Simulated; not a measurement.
**CrAgO2 under changes of volume**

One of the cells (11.903 Å³/atom); the others are scaled copies at fixed shape and fractional positions:

```
Ag Cr O
1.0
     1.49250    0.86170    6.17000
    -1.49250    0.86170    6.17000
     0.00000   -1.72339    6.17000
Ag Cr O
1 1 2
Direct
  0.00000 0.00000 0.00000
  0.50000 0.50000 0.50000
  0.88810 0.88810 0.88810
  0.11190 0.11190 0.11190
```

```yaml
Program: an electronic-structure code
Functional: PBEsol
Potentials_or_basis: built-in PAW
Cutoff: "420 eV (not typed: the program's choice for these potentials)"
k_mesh: 10 × 10 × 10
Occupations: fermi-dirac, width 0.05 eV
Spin: collinear spin, ferromagnetic start
Starting_moments: "[0.0, 3.0, 0.0, 0.0] μB"
```

```tsv
volume (Å³/atom)	energy over the lowest point (meV/atom)	pressure (GPa)	largest force (eV/Å)
11.189	12.01	8.4	0.419
11.427	2.92	4.0	0.508
11.665	0.00	0.0	0.590
11.903	2.57	-3.4	0.667
12.141	?	?	?
12.379	21.83	-9.3	0.803
12.617	37.50	-11.7	0.864
```

Question: What does the run at 12.141 Å³/atom give?

Answer: Energy over the lowest point 10.05 meV/atom; pressure -6.5 GPa; largest force 0.737 eV/Å.

Worked out: A Birch-Murnaghan fit of order 3 (a polynomial in V^(-2/3)) to the other rows has its minimum at 11.67 Å³/atom with B0 = V·E''(V) = 181 GPa and B' = 4.7 at fixed shape and positions, which overstates the stiffness. It gives 10.03 meV/atom at 12.141 Å³/atom, against the run's 10.05, and -dE/dV = -6.5 GPa, against -6.5.

Energies are extrapolated to zero smearing.

Caveats: a cell with one magnetic atom can't hold antiferromagnetic order, which such compounds often take; the PAW data sets come from PBE, with cores solved anew for the run's functional, which leaves a small shift of forces and pressure.

Time and hardware: 7 timed runs behind this (PBEsol single point; inputs of 4 atoms) took 8.6 to 12 s of wall time each (median 9.5 s), on 2 threads of AMD EPYC 7R43 (Zen 3). Launch command: `dft run input.yaml --threads 2 --pin off --max-ram 5632MiB --backend cpu --events-out ev --progress --plain --runs-dir out`. The hosts were shared, so the times are rough. The program was a development build.
